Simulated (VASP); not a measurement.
Runs of VASP 6.6.1 on LaTe. Symmetry: Fm-3m, No. 225, cubic system. Conventional cell: a = 6.436 Å, b = 6.436 Å, c = 6.436 Å, α = 90.00°, β = 90.00°, γ = 90.00°. La (site symmetry m-3m) has 6 Te at 3.22 Å as nearest neighbours. Te (site symmetry m-3m) is surrounded by 6 La at 3.22 Å. 

| task | level | smearing | pressure (GPa) |
| --- | --- | --- | --- |
| single point | PBE | gaussian 0.012 eV | (a) |
| band structure | revTPSS | fermi-dirac 0.05 eV | 0.2 |
| band structure | TPSS | fermi-dirac 0.05 eV | 1.1 |
| band structure | MS2 | fermi-dirac 0.05 eV | -0.2 |

Alike in all rows: potentials or basis VASP PAW PBE potentials, release 64 (La, Te); no spin polarisation; cell as given; k mesh 7 × 7 × 7; cutoff (eV) 520.

Q: Fill in the values left out.

A: (a) 1.3.

Caveats: the PAW data sets were made with another functional, which shifts forces and pressure a little (some runs).

Cost: 4 timed runs behind this (inputs of 2 atoms) took 35 s to 4.8 min of wall time each, on one MPI rank of Intel Xeon 6975P-C (Granite Rapids). Of these: PBE single point, 35 s; MS2 band structure, 4.8 min. This isn't a like-for-like benchmark. The hosts were shared with other jobs.
